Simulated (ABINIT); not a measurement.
YbP: single point with PBEsol+U

Crystal: YbP.

```xyz
2
Lattice="0.0000 2.7757 2.7757 2.7757 0.0000 2.7757 2.7757 2.7757 0.0000" Properties=species:S:1:pos:R:3 pbc="T T T"
Yb    2.7757    2.7757    2.7757
P     0.0000    0.0000    0.0000
```

```yaml
Program: ABINIT 10.8.3 (patched build)
Task: single point
Functional: PBEsol
Potentials_or_basis: JTH PAW PBE v2.0
Cutoff: 408 eV
k_mesh: 6 × 6 × 6
Occupations: fermi-dirac, width 0.05 eV
Spin: collinear spin, ferromagnetic start
Starting_moments: "[1.0, 0.0] μB"
Hubbard_terms: Yb f U = 5 eV, J = 0.5 eV
Double_counting_usepawu: 1
Fine-grid_cutoff: 816.342 eV
```

The pressure is 1.7 GPa and the band gap on the k mesh is none (metal or under the smearing width). The net moment is 0.00 μB per cell. The valence electrons inside the program's atomic spheres are Yb 21.95; P 1.61.

Levels at points of the mesh, in eV from the Fermi level:
Spin up:
```csv
k point,band 10,band 11,band 12,band 13,band 14,band 15,band 16,band 17,band 18,band 19
"(0.00, 0.00, 0.00)",-0.65,-0.65,-0.65,1.61,1.61,1.61,3.03,3.03,3.03,4.03
"(0.50, 0.00, 0.00)",-0.73,-0.70,-0.64,-0.61,-0.61,-0.60,5.14,6.47,6.60,6.60
"(0.50, 0.50, 0.00)",-0.65,-0.65,-0.64,-0.62,0.49,0.49,0.67,4.72,5.45,7.78
```
Spin down:
| k point | band 10 | band 11 | band 12 | band 13 | band 14 | band 15 | band 16 | band 17 | band 18 | band 19 |
| --- | --- | --- | --- | --- | --- | --- | --- | --- | --- | --- |
| (0.00, 0.00, 0.00) | -0.65 | -0.65 | -0.65 | 1.61 | 1.61 | 1.61 | 3.03 | 3.03 | 3.03 | 4.03 |
| (0.50, 0.00, 0.00) | -0.73 | -0.70 | -0.64 | -0.61 | -0.61 | -0.60 | 5.14 | 6.47 | 6.60 | 6.60 |
| (0.50, 0.50, 0.00) | -0.65 | -0.65 | -0.64 | -0.62 | 0.49 | 0.49 | 0.67 | 4.72 | 5.45 | 7.78 |

Eigenvalues of the final occupation matrices:
```tsv
site	spin	trace	eigenvalues
atom 1	1	6.74	0.94 0.94 0.94 0.97 0.97 0.97 0.99
atom 1	2	6.74	0.94 0.94 0.94 0.97 0.97 0.97 0.99
```

Run time: 90 s on 1 thread of Intel(R) Xeon(R) 6975P-C (Granite Rapids), on a shared host, peak memory 0.15 GiB.

Caveat: Libxc's GGAs can fail where the two spin gradients oppose each other; the PAW data sets were made with another functional, which shifts forces and pressure a little; spin-orbit coupling is left out, which moves the levels of the heavy elements. The state reached can hang on the start; a lower one may exist.
